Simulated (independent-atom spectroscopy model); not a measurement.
# Rb₄I₂O: electron backscattering and penetration

Material: Rb₄I₂O, density 3.593 g/cm³ (from a DFT-relaxed cell). Monte Carlo simulation with 6000 electron tracks, free-atom Dirac elastic cross sections and the Joy-Luo stopping power; no straggling, secondaries or channelling.

Input settings:

```yaml
task: "sem"
elements: ["Rb", "I", "O"]
counts: [4, 2, 1]
density: 3.593   # g/cm^3
beam_energy: [2, 20, 30]   # keV
tilt: 30   # deg
```

Beam tilt 30° from the normal.

| beam (keV) | backscatter coefficient | mean exit energy / beam energy | depth holding 99 % of tracks (nm) | median deposition depth (nm) | radius holding 90 % of exits (nm) |
| --- | --- | --- | --- | --- | --- |
| 2 | 0.39 | 0.71 | 81 | 22 | 40 |
| 20 | 0.43 | 0.74 | 2600 | 740 | 1500 |
| 30 | 0.41 | 0.74 | 5000 | 1500 | 2900 |

Run: 1.9 s of CPU time on 1 thread of Intel(R) Xeon(R) Processor @ 2.60GHz (shared host), peak memory 0.87 GiB.
